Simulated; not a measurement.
# CaF2: generalised stacking fault

Level of theory: DFT r2SCAN, scalar-relativistic, plane waves, PAW. Settings: plane waves to 500 eV, k-mesh 7×7×3 (Γ-centred), Gaussian smearing 0.05 eV. No spin polarisation. Energies are free energies at this smearing, counted from the undisturbed cell; pressure is positive in compression.

Zero of the scan (as given, not relaxed at this level; it stands at -1.1 GPa):

```yaml
crystal:
  lattice:
    - [2.73125, -2.73125, 0.00000]
    - [2.73125, 0.00000, -2.73125]
    - [5.46250, 5.46250, 5.46250]
  atoms:
    - { symbol: Ca, position: [0.66667, 0.66667, 0.16668] }
    - { symbol: Ca, position: [0.00000, 0.00000, 0.83335] }
    - { symbol: Ca, position: [0.33333, 0.33333, 0.50002] }
    - { symbol: F, position: [0.66667, 0.66667, 0.41668] }
    - { symbol: F, position: [0.00000, 0.00000, 0.08335] }
    - { symbol: F, position: [0.33333, 0.33333, 0.75002] }
    - { symbol: F, position: [0.66667, 0.66667, 0.91668] }
    - { symbol: F, position: [0.00000, 0.00000, 0.58335] }
    - { symbol: F, position: [0.33333, 0.33333, 0.25002] }
```

The cut lies on the cell's a–b face, a (1 1 1) plane (indices in the standard cell, whose axes needn't be the Cartesian ones shown) of area 12.92 Å², between layers 1.58 Å apart. Vector c is tilted by f times 1·a + 0·b (length 3.863 Å) with the atoms' Cartesian places fixed: one unrelaxed fault a cell.

| f | γ (mJ/m²) |
| --- | --- |
| 0.0000 | 0 |
| 0.1000 | 168 |
| 0.2000 | 678 |
| 0.3000 | 1465 |
| 0.4000 | 2251 |
| 0.5000 | 2593 |

(1) Predict the shear traction, the slope of γ along the slip (GPa) at each point.

## Answers

(1)
| f | shear traction, the slope of γ along the slip (GPa) |
| --- | --- |
| 0.0000 | 0.0 |
| 0.1000 | 8.8 |
| 0.2000 | 17.4 |
| 0.3000 | 22.1 |
| 0.4000 | 16.5 |
| 0.5000 | 0.0 |

Cost: 6 runs of about 3.4 core-minutes in all, on Oxide Virtual Turin-like Processor (Zen 5) (shared hosts).